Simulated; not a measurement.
Write the native input for the program that does the following.

```
Task                : band structure
Functional          : LDA
Potentials or basis : all-electron LAPW, scalar-relativistic
Cutoff              : 207 eV (chosen from the basis error)
Basis error allowed : 0.002 eV/atom
k mesh              : 7 × 7 × 7
Occupations         : fermi-dirac, width 0.05 eV
Spin                : no spin polarisation
```

The system is SnS.

```xyz
4
Lattice="2.0740 -5.7400 0.0000 2.0740 5.7400 0.0000 0.0000 0.0000 4.1770" Properties=species:S:1:pos:R:3 pbc="T T T"
Sn    2.0740    4.3624    3.1327
Sn    2.0740   -4.3624    1.0442
S     2.0740    1.7335    3.1327
S     2.0740   -1.7335    1.0442
```

Measurements of this composition are mostly on another form, of space group No. 62.

The input as run:

input.yaml

```yaml
crystal:
  lattice:
    - [2.074, -5.74, 0.0]
    - [2.074, 5.74, 0.0]
    - [0.0, 0.0, 4.177]
  atoms:
    - { symbol: Sn, position: [0.12, 0.88, 0.75] }
    - { symbol: Sn, position: [0.88, 0.12, 0.25] }
    - { symbol: S, position: [0.349, 0.651, 0.75] }
    - { symbol: S, position: [0.651, 0.349, 0.25] }
kpoints:
  mp_grid: { grid: [7, 7, 7] }
  band_path:
    path:
      - [0.0, 0.0, 0.0]
      - [0.2826387658, 0.2826387658, 0.0]
      - [0.0, 0.5, 0.0]
      - [0.0, 0.5, 0.5]
      - [0.2826387658, 0.2826387658, 0.5]
      - [0.0, 0.0, 0.5]
      - [0.0, 0.0, 0.0]
      - [-0.5, 0.5, 0.0]
    npoints: 8
scf:
  occupations: { method: fermi_dirac, width: 0.05 }
hamiltonian:
  xc: lda
  pseudopotentials: { kind: all_electron, lapw: { basis_error: 0.002 } }
output:
  forces: true
  stress: true
  eigenvalues: true
```

Potentials or basis: all-electron LAPW, scalar-relativistic.

The run is started by

```sh
$ dft run input.yaml --threads 2 --pin off --max-ram 8192MiB --backend cpu --events-out ev --progress --plain --runs-dir out
```

Results of the run:

- Pressure: -5.7 GPa
- Largest force: 0.569 eV/Å
- Band gap on the k mesh: 0.81 eV, indirect (least direct gap 0.93 eV)
- Band gap along the path: 0.61 eV, indirect (least direct gap 1.06 eV)

Caveat: spin-orbit coupling is left out, which moves the levels of the heavy elements; the mesh misses the band edges, which the band path finds closer together; the cell was measured hot, at 905 K.

Wall time 22 s on 2 threads of Arm Neoverse V2, on a shared host, peak memory 0.49 GiB.
